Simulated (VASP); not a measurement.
Crystal: LaSi3Ru.

```
CELL_PARAMETERS angstrom
-2.13273 2.13273 4.98223
2.13273 -2.13273 4.98223
2.13273 2.13273 -4.98223
ATOMIC_POSITIONS crystal
La 0.99929 0.99929 0.00000
Si 0.41773 0.41773 0.00000
Si 0.26066 0.76066 0.50000
Si 0.76066 0.26066 0.50000
Ru 0.65565 0.65565 0.00000
```

The cell is a database's computed one.

| Quantity | Value |
| --- | --- |
| Program | VASP 6.6.1 |
| Task | relaxation of cell and atoms |
| Functional | PBE |
| Dispersion | D3(BJ) |
| Potentials or basis | VASP PAW PBE potentials, release 64 (La, Si, Ru_pv) |
| Cutoff | 600 eV |
| k mesh | 12 × 12 × 12 |
| Occupations | methfessel-paxton, width 0.1 eV |
| Spin | no spin polarisation |

At the start: pressure -3.3 GPa; volume 18.13 Å³/atom.

Question: How do energy, volume and symmetry change on relaxing?

Answer: Over 11 steps the energy falls by 5.9 meV/atom and the volume is 17.60 Å³/atom (-2.9 %); space group I4mm (No. 107, to 0.05 Å).

Step by step:
```
step  energy change (eV)  largest force (eV/Å)  pressure (GPa)  volume (Å³)
   1              0.0000                0.0974           -3.30        90.65
   2              0.0034                0.2571            4.04        85.84
   3             -0.0255                0.1726            0.06        88.27
   4             -0.0286                0.0887            0.02        88.15
   5             -0.0292                0.0608            0.00        88.08
   6             -0.0294                0.0149           -0.01        88.06
   7             -0.0294                0.0155           -0.02        88.06
   8             -0.0294                0.0118            0.04        88.04
   9             -0.0294                0.0107            0.03        88.02
  10             -0.0294                0.0112            0.12        87.98
  11             -0.0294                0.0099            0.08        88.01
```

Final structure:
```
La Si Ru
1.0
    -2.10798    2.10798    4.95128
     2.10798   -2.10798    4.95128
     2.10798    2.10798   -4.95128
La Si Ru
1 3 1
Direct
  0.99969 0.99969 0.00000
  0.41627 0.41627 0.00000
  0.26189 0.76189 0.50000
  0.76189 0.26189 0.50000
  0.65427 0.65427 0.00000
```

Caveat: pairwise dispersion overbinds metals, which lowers pressure and volume.

Timing: the PBE+D3(BJ) cell relaxation behind this (5 atoms in its input) took 22 min of wall time on 2 MPI ranks of Intel Xeon Platinum 8375C (Ice Lake). The command was `mpirun -np 2 vasp_std > vasp.out`. The host was shared with other jobs, which can slow a run.
